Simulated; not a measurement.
# BaPtSb (BaSbPt-type): zero-pressure volume and bulk modulus with PBE + D3(BJ)-ATM

An exercise on one series of results from a longer session: the logs are not shown, and one member is left open.

Method: DFT PBE + D3(BJ)-ATM, scalar-relativistic, plane waves, PAW.

1 further run of the same task is left out (set aside as unsound or not needed). Runs told in other sessions of the task aren't counted.

## The structure to begin with

Symmetry: P-6m2, No. 187, hexagonal system. The conventional cell has a = 4.633 Å, b = 4.633 Å, c = 4.848 Å, α = 90.00°, β = 90.00°, γ = 120.00°. Ba (site symmetry -6m2) has 6 Pt at 3.61 Å and 6 Sb at 3.61 Å in its first shell of neighbours. Pt (site symmetry -6m2) has 3 Sb at 2.67 Å in its first shell of neighbours. Sb (site symmetry -6m2) has 3 Pt at 2.67 Å in its first shell of neighbours.

As a file:

```
CELL_PARAMETERS angstrom
4.63270 0.00000 0.00000
-2.31635 4.01204 0.00000
0.00000 0.00000 4.84809
ATOMIC_POSITIONS crystal
Ba 0.00000 0.00000 0.00000
Pt 0.33333 0.66667 0.50000
Sb 0.66667 0.33333 0.50000
```

An earlier run at PBE left this cell at 30.036 Å³/atom and 0.13 GPa (6×6×6 mesh), no gap.

Set-up of the first run:

File input.yaml:

```yaml
crystal:
  lattice:
    - [4.6327019102, 0.0, 0.0]
    - [-2.3163509551, 4.0120375424, 0.0]
    - [0.0, 0.0, 4.848090889]
  atoms:
    - { symbol: Ba, position: [0.0, 0.0, 0.0] }
    - { symbol: Pt, position: [0.3333333333, 0.6666666667, 0.5] }
    - { symbol: Sb, position: [0.6666666667, 0.3333333333, 0.5] }
basis:
  ecutwfc: 420
  ecutrho_ratio: 4
kpoints:
  mp_grid: { grid: [6, 6, 6] }
hamiltonian:
  xc: pbe
  dispersion: d3bjatm
scf:
  occupations: { method: gaussian, width: 0.05 }
output:
  forces: true
  stress: true
  eigenvalues: true
relax:
  f_tol: 0.02
  max_steps: 40
  cell: { stress_tol: 0.2, fix: [volume] }
```

Command:

```bash
$ dft run input.yaml --threads 4 --pin off --max-ram 8192MiB --backend cpu --events-out ev --progress --plain --runs-dir out
```

Among the steps run: At the given cell; Stepping to 29.652 Å³/atom; Stepping to 28.967 Å³/atom; Volume × 0.98 of the new zero; Volume × 1.02 of the new zero; Volume × 0.96 of the new zero; Volume × 1.04 of the new zero.

One table of the session follows, with a row left open; its other results are not shown here.

It belongs to the step «Energy and pressure against volume». 

| volume (Å³/atom) | energy (meV/atom) | pressure (GPa) |
| --- | --- | --- |
| 27.808 | 7.46 | 2.31 |
| 28.388 | ? | ? |
| 28.967 | 0.00 | -0.08 |
| 29.546 | 2.33 | -1.12 |
| 30.126 | 8.13 | -2.05 |

**Question.** Estimate the row for volume (Å³/atom) = 28.388.

Worked estimate for «energy (meV/atom)». A straight line through the neighbours (27.808, 7.46) and (28.967, 0.00) gives 7.46 + (0.00 − 7.46) × (28.388 − 27.808) / (28.967 − 27.808) = 3.73; a parabola fitted to 3 rows on both sides gives 1.71.

The run gave: energy (meV/atom): 1.53; pressure (GPa): 1.05. In «energy (meV/atom)» the line misses by +2.20 and the parabola by +0.18.

Run times: 8 of the runs behind this (inputs of 3 atoms) needed 5.2 to 9.8 s of wall time each (median 7.2 s), on 4 threads of Arm Neoverse V1. Among them: PBE fixed-volume relaxation, 9.8 s. The hosts were shared, so the times are rough. The program was a development build.
